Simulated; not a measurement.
Al2Ru:

```xyz
3
Lattice="-1.5604 1.5604 4.2218 1.5604 -1.5604 4.2218 1.5604 1.5604 -4.2218" Properties=species:S:1:pos:R:3 pbc="T T T"
Ru    0.0000    0.0000    0.0000
Al    0.0000    0.0000    2.8776
Al    0.0000    0.0000    5.5660
```

The cell comes from a database or a generator and needn't be the stable form of this composition.

Base run:

| Item | Value |
| --- | --- |
| Program | unnamed code |
| Functional | PBE |
| Potentials or basis | built-in PAW |
| Cutoff | 420 eV (not typed: the program's choice for these potentials) |
| k mesh | 12 × 12 × 12 |
| Occupations | gaussian, width 0.1 eV |
| Spin | no spin polarisation |

Its results: pressure 4.0 GPa; largest force 0.055 eV/Å.

Q: The run is repeated on the same cell with these changes: functional from PBE to PBEsol; occupations from gaussian, width 0.1 eV to gaussian, width 0.02 eV. What comes out?

A: Pressure -0.4 GPa; largest force 0.044 eV/Å.

Caveats: the PAW data sets come from PBE, with cores solved anew for the run's functional, which leaves a small shift of forces and pressure (some runs).

Wall-clock times with 3 atoms in the input: PBE single point, 3 s; PBEsol single point, 5 s. They ran on 2 threads of Arm Neoverse V1. This isn't a like-for-like benchmark. The hosts were shared, and the program was a development build.
